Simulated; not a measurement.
# NiSe

```xyz
4
Lattice="3.6563 0.0000 0.0000 -1.8281 3.1664 0.0000 0.0000 0.0000 5.2495" Properties=species:S:1:pos:R:3 pbc="T T T"
Ni    0.0000    0.0000    0.0000
Ni    0.0000    0.0000    2.6248
Se    0.0000    2.1110    1.3124
Se    1.8281    1.0555    3.9371
```

Atoms are numbered in the order listed.

The cell is the one relaxed in the Materials Project (mp-662), not relaxed further here; entries there can be hypothetical.

Spin polarisation is left out, and whether a magnetic state lies lower isn't shown here.

Methods: DFT, r2SCAN, all-electron LAPW, scalar-relativistic; DFT, r2SCAN, PAW with the program's default frozen-core files, scalar-relativistic.

For LAPW: a Γ-centred 10×10×6 k mesh, Fermi–Dirac smearing of 0.05 eV, basis error target 1 meV/atom, no spin polarisation. PAW takes a cutoff of 500 eV at this cell (files made with PBE, cores remade for this functional). The runs share mesh, smearing and spin set-up. Values come from LAPW unless marked.

```json
{
 "Band gap": "none: bands cross the Fermi level, a metal",
 "Stress xx, yy, zz (compression positive)": "-0.11, -0.11, 0.14 GPa",
 "Density of states at the Fermi level (0.2 eV bin)": "1.76 states/eV per cell",
 "Löwdin charges (with 0.39 e of the cell spilling out of the atomic basis, so their sizes and signs hang on that basis)": "Ni1 0.59, Se3 -0.39 e",
 "Bader charges (from the PAW run)": "Ni1 +0.43, Se3 -0.43 e",
 "Volume per atom": "15.19 Å³",
 "Pressure at this cell": "-0.02 GPa"
}
```

Of two timed runs behind this (inputs of 4 atoms), the shorter needed 58 s of wall time and the longer 1.8 min, on one thread (processor not recorded). The program was a development build.
